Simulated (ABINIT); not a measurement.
Runs of ABINIT 10.8.3 (patched build) on InP. Symmetry: P6_3mc, No. 186, hexagonal system. The conventional cell has a = 4.168 Å, b = 4.168 Å, c = 6.840 Å, α = 90.00°, β = 90.00°, γ = 120.00°. In (site symmetry 3m) has 4 P at 2.55 to 2.56 Å as nearest neighbours. P (site symmetry 3m) is surrounded by 4 In at 2.55 to 2.56 Å. Measurements of this composition are mostly on another form, of space group No. 216.

```csv
task,level,k mesh,gap on the mesh (eV),largest force (eV/Å)
single point,PBEsol,9 × 9 × 5,0.55,-
band structure,WC,7 × 7 × 4,0.51,-
band structure,BLYP,7 × 7 × 4,0.52,0.01
single point,PBE,6 × 6 × 3,(a),-
band structure,revPBE,7 × 7 × 4,(b),-
band structure,PBEsol,7 × 7 × 4,0.54,-
band structure,rPW86PBE,7 × 7 × 4,0.54,0.01
single point,PBEsol,6 × 6 × 3,0.54,-
```

Alike in all rows: potentials or basis JTH PAW PBE v2.0; no spin polarisation; cell as given; cutoff (eV) 544; smearing fermi-dirac 0.05 eV.

**Question.** Fill in the values left out.

**Answer.** (a) 0.64; (b) 0.74.

Caveats: spin-orbit coupling is left out, which moves the levels of the heavy elements; the PAW data sets were made with another functional, which shifts forces and pressure a little (some runs).

A k mesh can miss the band edges, and the runs leave out spin-orbit coupling on In.

Wall-clock times with 4 atoms in the input: PBE single point, 37 s; PBEsol single point (2 runs), 42 to 92 s each; BLYP band structure, 2.3 min; rPW86PBE band structure, 2.8 min; PBEsol band structure, 2.8 min; WC band structure, 3.2 min; revPBE band structure, 3.3 min. They ran on one thread of Arm Neoverse V1. Each time covers all that its run computed. The hosts were shared with other jobs, which can slow a run.
